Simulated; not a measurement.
## Bi: stiffness from a series of strains

```
CELL_PARAMETERS angstrom
4.53900 0.00000 0.00000
-2.26950 3.93089 0.00000
0.00000 0.00000 11.82900
ATOMIC_POSITIONS crystal
Bi 0.33333 0.66667 0.25000
Bi 0.66667 0.33333 0.75000
```

Atom numbers follow the list: Bi1, Bi2.

The cell comes from COD entry 9011614, which wasn't checked; take it as a given geometry.

No spin–orbit coupling, which matters for the heavy atoms here.

Computed with DFT, PBE, all-electron LAPW, scalar-relativistic.

Sampling and basis: a Γ-centred 9×9×3 k mesh, Fermi–Dirac smearing of 0.03 eV, basis error target 0.5 meV/atom, no spin polarisation.

The strain is applied along the Cartesian axes of the cell as listed (the other components stay zero). Fractional coordinates are held (clamped ions).

σ is the change of stress from the unstrained cell, whose pressure is -3.27 GPa (positive in compression); in σ tension is positive, so slopes are stress–strain coefficients at that pressure. In a metal the k mesh adds noise.

Only quantities that a quadratic follows smoothly over the whole series are listed; rougher ones are left out.

```csv
εxx = εyy,σzz (GPa),σxx (GPa)
-0.0300,-0.02,0.55
-0.0200,-0.02,0.37
0.0000,0.00,0.00
0.0100,0.01,-0.18
0.0200,0.01,-0.36
0.0300,0.02,-0.54
```

Fit the series and read off the stiffness at zero strain.

Least-squares fits y = p0 + p1 x + p2 x² to the rows give σzz (GPa): p1 = 0.707, p2 = -0.71; σxx (GPa): p1 = -18.2, p2 = 4.5. So C13 + C23 = 1 GPa and C11 + C12 = -18 GPa, for these axes.

One run, at εxx = εyy = -0.0100, is withheld. Predict its row.

The fits give -0.01, 0.18; the run gave -0.01, 0.18.

Cost: 7 timed runs behind this (inputs of 2 atoms) needed 4.5 to 6.8 s of wall time each (median 6 s), on one thread of Intel Xeon 6975P-C (Granite Rapids) or Intel Xeon Platinum 8488C (Sapphire Rapids), where recorded. Launch command of the longest: `dft run input.yaml --threads 1 --pin off --max-ram 3072MiB --backend cpu --events-out ev --progress --plain --runs-dir out`. Some hosts were shared, so the times are rough. The program was a development build.
